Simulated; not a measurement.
Notes on SrZnPF

```
Sr F Zn P
1.0
     4.06947    0.00000    0.00000
     0.00000    4.06947    0.00000
     0.00000    0.00000    9.09617
Sr F Zn P
2 2 2 2
Direct
  0.25000 0.25000 0.34240
  0.75000 0.75000 0.65760
  0.25000 0.75000 0.50000
  0.75000 0.25000 0.50000
  0.25000 0.75000 0.00000
  0.75000 0.25000 0.00000
  0.75000 0.75000 0.16420
  0.25000 0.25000 0.83580
```

The numbers come from plane-wave PAW DFT: PBE, no spin polarisation, 420 eV, 6×6×3 Γ-centred k points, fermi-dirac occupations (width 0.1 eV). Nothing was relaxed.

(1) Is the cell too large or too small?

(2) Is it stable against the elements?

(3) What do density and ELF say about some of the short contacts?

(4) Which atom feels the largest force, and which way?

(5) Give the Bader charges.

(6) Metal or insulator? Give the gap.

Origin: a database entry at a rescaled volume.

Results:

(1) The pressure is -1.0 GPa (compression positive), so with the atoms held at these fractions the cell would first shrink.

(2) -1.91 eV an atom against the elements' usual phases (free molecules for gases, crystals otherwise, with no correction for O₂ or N₂), so it is bound against them; other compounds may still compete. Relaxing would lower it.

(3) Sr–F at 2.49 Å: least valence density 0.22 e/Å³ and ELF 0.07 there, a closed-shell (ionic or weak) contact. Zn–P at 2.52 Å: least valence density 0.35 e/Å³ and ELF 0.33 there. F–F at 2.88 Å: least valence density 0.07 e/Å³ and ELF 0.02 there, a closed-shell (ionic or weak) contact. These are pseudo-fields; inside the PAW spheres they differ from the all-electron ones.

(4) The largest is on P8 (and as large on other atoms): 0.25 eV/Å, components (0.00, 0.00, 0.25). It makes 54° with the line to a nearest neighbour, Zn5 at 2.52 Å.

(5) Bader charges in e: Sr +1.58, Zn +0.53, P -1.26, F -0.85. In the mean Sr gives up most and P takes most.

(6) The gap is 0.91 eV, direct at the points sampled. A semilocal functional usually gives too small a gap.

Time and hardware: the run behind this (8 atoms in its input) took 76 s on one thread (processor not recorded). The program was a development build.
